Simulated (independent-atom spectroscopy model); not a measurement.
## X-ray fluorescence of HgSb₂O₆

Material: HgSb₂O₆, density 7.494 g/cm³ (from a DFT-relaxed cell). Simulated primary fluorescence of a thick homogeneous sample (Sherman equation, xraylib cascade cross sections); no secondary enhancement or detector response. Only a fixed set of main lines is modelled (Kα, Kβ; from Sc Lℓ, Lη, Lα, Lβ1-4,6,15, Lγ1-3; from Gd Mα and Mβ, which are rough), and Siegbahn partners within 80 eV are merged at their weighted mean. Lines under 1 keV or 0.3 % are left out.

Input settings:

```yaml
task: "xrf"
elements: ["Hg", "Sb", "O"]
counts: [1, 2, 6]
density: 7.494   # g/cm^3
photon_energy: 40.0   # keV
incidence_angle: 90   # deg
take_off_angle: 30   # deg
```

Conditions: 40 keV photons, incidence 90°, take-off 30° from the surface.

```csv
energy (keV),assignment,relative intensity,depth (μm)
3.604,"Sb Lα1,2",0.35,0.86
9.899,Hg Lα2,0.36,5.5
9.989,Hg Lα1,3.3,5.6
11.561,Hg Lβ4,0.47,8.0
11.824,Hg Lβ1,3.0,8.4
11.923,"Hg Lβ2,15",1.0,8.6
11.992,Hg Lβ3,0.58,8.7
13.830,Hg Lγ1,0.58,8.0
26.111,Sb Kα2,52.7,24
26.359,Sb Kα1,100.0,25
29.710,"Sb Kβ1,3",35.3,31
30.393,Sb Kβ2,7.1,32
```

The depth is the 1/e sampling depth of each line in this geometry.

Problem. How do the shares of the listed intensity compare with the atomic fractions?

Solution. Sb: 95.5 % of the intensity, 22.2 % of the atoms; Hg: 4.5 % of the intensity, 11.1 % of the atoms. Excitation, fluorescence yield and absorption in the matrix differ from line to line. No peak is listed for O (not excited, outside the range or under the cut).
